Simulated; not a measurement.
Predict the output of the script below (the Python package of the program (0.2.0)).

The script, `te2mo_robust.py`:
```python
"""Stop the SCF of Te2Mo from a callback once the residual is small."""

import logging
import sys

import dft as az

logging.basicConfig(stream=sys.stdout, format="%(levelname)s %(message)s")
log = logging.getLogger("te2mo")
log.setLevel(logging.INFO)

KMESH = (8, 8, 1)
SMEARING = "fermi_dirac"
SMEARING_WIDTH = 0.15


def main() -> None:
    xtal = (
        az.Lattice.from_parameters(3.56039174, 3.56039174, 24.8112624, alpha=90, beta=90, gamma=120)
        .space_group(164)
        .atom("Te", [1 / 3, 2 / 3, 0.07937114])
        .atom("Te", [2 / 3, 1 / 3, 0.77636052])
        .atom("Mo", [1 / 3, 2 / 3, 0.84845851])
    )

    base = (
        xtal.calculation()
        .functional(az.Functional.LDA)
        .pseudopotentials("paw")
        .kpoints(*KMESH)
        .occupations(SMEARING, width=SMEARING_WIDTH)
    )

    token = az.CancelToken()


    def watch(event):
        if event["event"] == "scf_iter":
            row = event["data"]
            log.info(f"iteration {row['iter']:2d}  Harris-Foulkes {row['harris_foulkes_ev']:.5f} eV  residual {row['dr2_ev']:.2e} eV")
            if row["dr2_ev"] < 1e-3:
                token.cancel()


    try:
        base.session().plan().execute(on_event=watch, cancel=token)
        log.info("finished before the stop was seen")
    except az.CancelledError:
        log.info("stopped by the token")


if __name__ == "__main__":
    main()
```

```console
$ python te2mo_robust.py
DeckWarning: basis.ecutwfc = 420 eV, auto-derived from the records' recommended cutoffs: set by Te (normal level)
INFO iteration  1  Harris-Foulkes -36995.93200 eV  residual 9.20e-02 eV
INFO iteration  2  Harris-Foulkes -36996.24057 eV  residual 4.01e+00 eV
INFO iteration  3  Harris-Foulkes -36995.94988 eV  residual 3.17e-01 eV
INFO iteration  4  Harris-Foulkes -36995.92690 eV  residual 2.86e-02 eV
INFO iteration  5  Harris-Foulkes -36995.92371 eV  residual 9.83e-04 eV
INFO stopped by the token
```
(Warnings from the package without file and line.)

Caveats:
- Absolute energies stand on the zero of these potentials, so only differences at equal settings mean something. A total without «per atom» is that of the cell as typed.
- The cell holds layers, chains or clusters in vacuum, no bulk phase.
- The structure comes from a database of computed cells and needn't be a stable or known phase.
- The whole script took 4.6 s on 1 thread of Arm Neoverse V1 (shared host), peak memory 0.52 GiB.

(Lines on the test bed's own set-up are left out of the output.)
